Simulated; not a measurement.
# Polymorphs of Zn

All numbers below come from an electronic-structure code, DFT r2SCAN, scalar-relativistic, plane waves, PAW. Settings: cutoff 500 eV, Γ-centred meshes no coarser than 0.19 Å⁻¹ for metals and 0.3 Å⁻¹ for insulators (2π included), Gaussian smearing.

Temperature and zero-point effects are left out. Only the structures computed here compete, so a lower one can exist. For metals, differences of a few meV/atom aren't resolved. No run is spin-polarised.

| # | started from | space group | atoms | V (Å³/atom) | ΔE (meV/atom) | gap on mesh (eV) |
| --- | --- | --- | --- | --- | --- | --- |
| 1 | database cell | P6_3/mmc (No. 194) | 2 | 14.5 | 0 | 0.00 |
| 2 | samarium (9R) type | R-3m (No. 166) | 3 | 14.6 | 8 | 0.00 |
| 3 | dhcp type | P6_3/mmc (No. 194) | 4 | 14.5 | 11 | 0.00 |
| 4 | alpha-gallium type, changed | Fmmm (No. 69) | 1 | 14.9 | 33 | 0.00 |
| 5 | database cell | Fm-3m (No. 225) | 1 | 14.3 | 36 | 0.00 |
| 6 | beta-tungsten (A15) type | Pm-3n (No. 223) | 8 | 14.5 | 41 | 0.00 |
| 7 | black phosphorus type, changed | Fmmm (No. 69) | 2 | 16.2 | 81 | 0.00 |
| 8 | database cell | Im-3m (No. 229) | 1 | 14.4 | 104 | 0.00 |
| 9 | trigonal selenium type, changed | R-3m (No. 166) | 1 | 14.5 | 107 | 0.00 |
| 10 | omega type | P6/mmm (No. 191) | 3 | 14.7 | 120 | 0.00 |
| 11 | simple hexagonal type | P6/mmm (No. 191) | 1 | 16.9 | 121 | 0.00 |
| 12 | beta-tin type | I4_1/amd (No. 141) | 2 | 16.4 | 240 | 0.00 |
| 13 | alpha-boron type | R-3m (No. 166) | 12 | 19.6 | 296 | 0.00 |
| 14 | simple cubic type | Pm-3m (No. 221) | 1 | 17.2 | 302 | 0.00 |
| 15 | lonsdaleite type, changed | P6/mmm (No. 191) | 2 | 20.1 | 374 | 0.00 |
| 16 | graphite type, changed | P6_3/mmc (No. 194) | 4 | 18.8 | 384 | 0.00 |
| 17 | diamond type | Fd-3m (No. 227) | 2 | 23.0 | 570 | 0.00 |

The lowest structure: Space group P6_3/mmc (No. 194), hexagonal, a = 2.596 Å, c = 4.982 Å. Around Zn lie 6 Zn at 2.60 Å and 6 Zn at 2.91 Å.

```cif
data_structure
_symmetry_space_group_name_H-M 'P6_3/mmc'
_symmetry_Int_Tables_number 194
_cell_length_a 2.5959
_cell_length_b 2.5959
_cell_length_c 4.9816
_cell_angle_alpha 90.000
_cell_angle_beta 90.000
_cell_angle_gamma 120.000
_cell_volume 29.07
loop_
_atom_site_label
_atom_site_type_symbol
_atom_site_symmetry_multiplicity
_atom_site_Wyckoff_symbol
_atom_site_fract_x
_atom_site_fract_y
_atom_site_fract_z
_atom_site_occupancy
Zn1 Zn 2 c 0.33333 0.66667 0.25000 1
```

The second: Space group R-3m (No. 166), trigonal, a = 2.590 Å, c = 22.663 Å. Zn on Wyckoff site a (1 atom of the primitive cell) has 6 Zn at 2.59 Å and 6 Zn at 2.94 Å; around Zn on Wyckoff site c (2 atoms of the primitive cell) lie 6 Zn at 2.59 Å and 6 Zn at 2.91–2.94 Å.

Timing: 24 of the runs behind this (r2SCAN cell relaxation) needed 7.6 s to 36 min of wall time each (median 2.9 min), on 1 to 4 threads (processor not recorded). The program was a development build.
